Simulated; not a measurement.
Runs of the program on Ba2NF. It takes space group P4/mmm (No. 123, tetragonal). The conventional cell has a = 4.108 Å, b = 4.108 Å, c = 5.599 Å, α = 90.00°, β = 90.00°, γ = 90.00°. Ba (site symmetry 4/mmm) has 2 F at 2.80 Å and 4 N at 2.90 Å as nearest neighbours. Around Ba (site symmetry 4/mmm) lie 2 N at 2.80 Å and 4 F at 2.90 Å. F (site symmetry 4/mmm) has 6 Ba at 2.80 to 2.90 Å as nearest neighbours. N (site symmetry 4/mmm) is surrounded by 6 Ba at 2.80 to 2.90 Å. The cell comes from a database or a generator and needn't be the stable form of this composition.

```csv
level,spin,cutoff (eV),gap on the mesh (eV),pressure (GPa)
revPBE,off,420,none,0.7
RPBE,off,420,none,(a)
BLYP,off,420,none,1.3
r2SCAN,"SOC, no magnetisation",500,none,(b)
PBEsol,off,420,none,-3.6
```

Alike in all rows: task band structure; potentials or basis built-in PAW; cell as given; k mesh 5 × 5 × 4; smearing fermi-dirac 0.05 eV.

Task: Estimate the missing entries.

Result: (a) 1.2; (b) -2.0.

Caveats: the PAW data sets come from PBE, with cores solved anew for the run's functional, which leaves a small shift of forces and pressure; spin-orbit coupling is left out, which moves the levels of the heavy elements (some runs).

A k mesh can miss the band edges, and rows without SOC leave out spin-orbit coupling on Ba.

A gap of «none» marks a metal or a gap under the smearing width.

Runs at the PBE level aren't shown here.

Wall times with 4 atoms in the input: PBEsol band structure, 4.3 s; revPBE band structure, 4.3 s; RPBE band structure, 4.3 s; BLYP band structure, 6.5 s; r2SCAN band structure with spin-orbit coupling, 1.7 min. They ran on 2 threads of Arm Neoverse V2. Each time covers all that its run computed. The hosts were shared, so the times are rough. The program was a development build.
